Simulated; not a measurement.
**AlN with Sb replacing N: what each run costs**

AlN with Sb replacing N, neutral cell. Cell: 48 atoms, space group P1, a = 9.339 Å, b = 6.226 Å, c = 9.962 Å, α = 90.00°, β = 90.00°, γ = 120.00°.

All runs are DFT with the program on 1 thread of Arm Neoverse V2 (aarch64; 8 cores open to the job, memory cap 3.0 GiB, no GPU), a shared host.

Q: Rank the runs by wall time, shortest first.
A. single point, PBE, 420 eV, 3×4×2 k-points, smearing 0.01 eV
B. relaxation of the ions, PBE, 420 eV, 3×4×2 k-points, smearing 0.01 eV
C. single point at relaxed positions, r2SCAN, 500 eV, 3×4×2 k-points, smearing 0.01 eV

A: A (2.8 min, 1.3 GiB), C (6.4 min, 2.2 GiB), B (12 min, 1.5 GiB).
